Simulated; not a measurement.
**MoSe2: equation of state with RPBE+D3(BJ)**

Crystal: MoSe2.

```
CELL_PARAMETERS angstrom
3.28800 0.00000 0.00000
-1.64400 2.84749 0.00000
0.00000 0.00000 12.90000
ATOMIC_POSITIONS crystal
Mo 0.66667 0.33333 0.75000
Mo 0.33333 0.66667 0.25000
Se 0.66667 0.33333 0.37500
Se 0.33333 0.66667 0.87500
Se 0.66667 0.33333 0.12500
Se 0.33333 0.66667 0.62500
```

```json
{
  "Program": "unnamed code",
  "Task": "equation of state",
  "Functional": "RPBE",
  "Dispersion": "D3(BJ)",
  "Potentials or basis": "built-in PAW",
  "Cutoff": "420 eV",
  "Density cutoff": "1680 eV",
  "k mesh": "9 × 9 × 2",
  "Occupations": "fermi-dirac, width 0.05 eV",
  "Spin": "no spin polarisation"
}
```

```json
{"Equilibrium volume": "18.64 Å³/atom (rough: see the caveat)", "Bulk modulus at fixed shape and positions": "164 GPa (rough)"}
```

Energy against volume, from the lowest point:
| volume (Å³/atom) | energy (meV/atom) |
| --- | --- |
| 18.922 | 0.00 |
| 19.324 | 9.99 |
| 19.727 | 27.29 |
| 20.129 | 51.08 |
| 20.532 | 80.66 |
| 20.935 | 115.36 |
| 21.337 | 154.61 |

All runs of the series together: 35 s on 2 threads of Arm Neoverse V1, on a shared host.

Caveat: the potentials were made for another functional, which shifts forces and pressure; the minimum lies near or beyond the end of the volumes run; the cell was scaled at fixed shape and fractional positions, which overstates the stiffness of a crystal with free parameters, most of all of layers and chains.
